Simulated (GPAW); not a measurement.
FeGe2:

```
Ge Fe
1.0
     4.85050    0.00000    0.00000
    -2.37266    4.23058    0.00000
    -1.23892   -2.11529    4.18545
Ge Fe
4 2
Direct
  0.84511 0.34511 0.19021
  0.65489 0.84511 0.50000
  0.34511 0.15489 0.50000
  0.15489 0.65489 0.80979
  0.25000 0.25000 0.00000
  0.75000 0.75000 0.00000
```

The cell is a database's computed one.

| Property | Result |
| --- | --- |
| Program | GPAW 26.7.0 |
| Task | relaxation of cell and atoms |
| Functional | PBEsol |
| Dispersion | D3(BJ) |
| Potentials or basis | PAW data sets generated in the run's folder for this functional |
| Cutoff | 600 eV |
| Basis | pw |
| k mesh | 4 × 4 × 4 |
| Occupations | fermi-dirac, width 0.05 eV |
| Spin | collinear spin, ferromagnetic start |
| Starting moments | [0.0, 0.0, 0.0, 0.0, 3.0, 3.0] μB |

At the start: pressure -9.2 GPa; volume 14.31 Å³/atom.

How do energy, volume and symmetry change on relaxing?

Over 8 steps the energy falls by 27.7 meV/atom and the volume is 13.41 Å³/atom (-6.3 %); space group I4/mcm (No. 140, to 0.05 Å); moment 2.19 μB per cell.

Step by step:
```tsv
step	energy change (eV)	largest force (eV/Å)	pressure (GPa)	volume (Å³)
1	0.0000	0.0670	-9.23	85.89
2	-0.0282	0.0523	-8.52	85.38
3	-0.1616	0.1086	1.09	79.99
4	-0.1646	0.0708	-0.12	80.56
5	-0.1651	0.0534	-0.12	80.55
6	-0.1661	0.0221	0.05	80.46
7	-0.1661	0.0220	0.05	80.45
8	-0.1665	0.0032	0.02	80.46
```

Final structure:
```
CELL_PARAMETERS angstrom
4.74263 0.01927 0.00000
-2.30309 4.14593 0.00000
-1.21977 -2.08260 4.08263
ATOMIC_POSITIONS crystal
Ge 0.84475 0.34475 0.18949
Ge 0.65525 0.84475 0.50000
Ge 0.34475 0.15525 0.50000
Ge 0.15525 0.65525 0.81051
Fe 0.25000 0.25000 0.00000
Fe 0.75000 0.75000 0.00000
```

Caveat: the k mesh is coarse (spacing up to 0.42 Å⁻¹), so the values aren't converged; each step starts from the last one's moments, so a moment once lost doesn't come back; the real-space grid changes only in steps as the cell moves; pairwise dispersion overbinds metals, which lowers pressure and volume.

Time and hardware: the PBEsol+D3(BJ) cell relaxation behind this (6 atoms in its input) took 6.3 min on one thread of Arm Neoverse V2. The host was shared with other jobs.
